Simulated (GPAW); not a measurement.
Set up this calculation in GPAW 26.7.0, as an ASE script.

| Property | Result |
| --- | --- |
| Task | relaxation of cell and atoms |
| Functional | PBEsol |
| Potentials or basis | PAW data sets generated in the run's folder for this functional |
| Cutoff | 600 eV |
| Basis | pw |
| k mesh | 5 × 5 × 3 |
| Occupations | fermi-dirac, width 0.05 eV |
| Spin | no spin polarisation |
| Maxiter | 150 |
| Optimizer | BFGS |
| Fmax | 0.02 eV/Å |
| Max steps | 60 |
| Convergence | density=1e-05 forces=0.0001 |

Crystal: Cd2SeS.

```
CELL_PARAMETERS angstrom
4.29765 0.00000 0.00000
-2.14883 3.72188 0.00000
0.00000 0.00000 7.00787
ATOMIC_POSITIONS crystal
Cd 0.33333 0.66667 0.00964
Cd 0.00000 0.00000 0.49023
Se 0.33333 0.66667 0.62575
S 0.00000 0.00000 0.12238
```

The cell comes from a database or a generator and needn't be the stable form of this composition.

These files were run (other wordings do the same):

run.py

```python
from ase import Atoms
from ase.filters import FrechetCellFilter
from ase.io import write
from ase.optimize import BFGS
from gpaw import GPAW, PW, setup_paths

setup_paths.insert(0, '.')

atoms = Atoms(['Cd', 'Cd', 'Se', 'S'],
              cell=[[4.2976524075, 0.0, 0.0],
                    [-2.1488262038, 3.7218761616, 0.0],
                    [0.0, 0.0, 7.0078730001]],
              scaled_positions=[[0.3333333333, 0.6666666667, 0.009644],
                                [0.0, 0.0, 0.490227],
                                [0.3333333333, 0.6666666667, 0.625746],
                                [0.0, 0.0, 0.122382]],
              pbc=True)

calc = GPAW(mode=PW(600),
            xc='PBEsol',
            kpts={'size': (5, 5, 3), 'gamma': True},
            occupations={'name': 'fermi-dirac', 'width': 0.05},
            nbands=31,
            convergence={'density': 1e-05, 'forces': 0.0001},
            maxiter=150,
            txt='gpaw.txt')
atoms.calc = calc
opt = BFGS(FrechetCellFilter(atoms), trajectory='relax.traj', logfile='-')
done = opt.run(fmax=0.02, steps=60)
calc.write('gs.gpw')
write('result.traj', atoms)
print('Converged:', done)
print('Cell:', atoms.cell.cellpar().round(4))
print('Volume:', round(atoms.get_volume(), 4))
print(atoms.get_scaled_positions().round(5))
```

Potentials or basis: PAW data sets generated in the run's folder for this functional, pw.

Command:

```bash
$ gpaw-setup -f PBEsol Cd S Se
$ OMP_NUM_THREADS=1 python run.py
```

Results of the run:

| Property | Result |
| --- | --- |
| Relaxed volume | 26.29 Å³/atom |
| Relaxed cell | a = 4.207 Å, b = 4.207 Å, c = 6.860 Å, α = 90.00°, β = 90.00°, γ = 120.00° |
| Space group after relaxing (to 0.05 Å) | P3m1 (No. 156) |
| Energy gained by relaxing | 17.6 meV/atom |
| Ionic steps | 6 |
| Pressure after relaxing | 0.0 GPa |
| Largest force after relaxing | 0.014 eV/Å |
| Band gap on the k mesh | 0.67 eV, direct |

Caveat: the real-space grid changes only in steps as the cell moves.

Run time: 57 s on 1 thread of AMD EPYC 9R45 96-Core Processor (Zen 5), with other jobs on the host, peak memory 0.24 GiB.
